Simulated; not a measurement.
Density of states of GeP (I4mm, a = 3.567 Å, b = 3.567 Å, c = 5.742 Å, α = 90.00°, β = 90.00°, γ = 90.00°), in states per eV and primitive cell, averaged over bins of 0.4 eV. All numbers below come from DFT PBE, scalar-relativistic, plane waves, PAW.

Plane waves to 420 eV, a k mesh through Γ of 16×16×16 on the computed 2-atom cell and Gaussian smearing (0.10 eV); no spin polarisation.

The cell is relaxed at this level. The states (both spins) are summed by tetrahedra on a 24×24×24 mesh at the self-consistent density. Energies are bin centres; the table starts no lower than −8 eV and ends at 6 eV, or lower where the solved bands end.

It is a metal at this level.

```
E − E_F (eV) total P 3p Ge 4p Ge 4s P 3s
       -7.85   0.65  0.18   0.07   0.27  0.12
       -7.45   0.53  0.14   0.06   0.21  0.11
       -7.05   0.42  0.11   0.05   0.16  0.10
       -6.65   0.33  0.09   0.04   0.11  0.09
       -6.25   0.35  0.13   0.08   0.08  0.06
       -5.85   0.42  0.18   0.13   0.06  0.05
       -5.45   0.69  0.32   0.25   0.06  0.04
       -5.05   0.73  0.35   0.27   0.06  0.04
       -4.65   0.78  0.39   0.29   0.06  0.04
       -4.25   0.88  0.45   0.32   0.06  0.04
       -3.85   0.95  0.51   0.34   0.05  0.04
       -3.45   1.05  0.59   0.36   0.05  0.04
       -3.05   1.14  0.65   0.39   0.05  0.04
       -2.65   1.17  0.68   0.38   0.05  0.04
       -2.25   1.12  0.67   0.35   0.05  0.04
       -1.85   1.05  0.62   0.31   0.06  0.04
       -1.45   1.03  0.60   0.30   0.07  0.04
       -1.05   0.90  0.49   0.27   0.09  0.03
       -0.65   0.59  0.31   0.17   0.08  0.03
       -0.25   0.44  0.17   0.14   0.08  0.03
        0.15   0.46  0.17   0.15   0.09  0.03
        0.55   0.53  0.20   0.16   0.10  0.04
        0.95   0.74  0.30   0.20   0.15  0.06
        1.35   0.83  0.36   0.21   0.16  0.06
        1.75   0.54  0.13   0.26   0.04  0.04
        2.15   0.84  0.18   0.43   0.03  0.07
        2.55   1.16  0.25   0.59   0.05  0.10
        2.95   1.38  0.31   0.65   0.05  0.11
        3.35   1.30  0.35   0.55   0.06  0.09
        3.75   1.14  0.31   0.46   0.05  0.08
        4.15   1.14  0.30   0.46   0.05  0.06
        4.55   1.36  0.35   0.56   0.05  0.06
```

The columns after the total are the Löwdin projections on the occupied valence shells of the potentials. The rest of the total lies in shells that are empty in the free atom, which aren't projected, and between the atoms.

Run times: 3 timed runs behind this (inputs of 2 to 4 atoms) needed 1.4 s to 2 min of wall time each, on one thread (processor not recorded). For example: PBE single point, 2 min. The program was a development build.
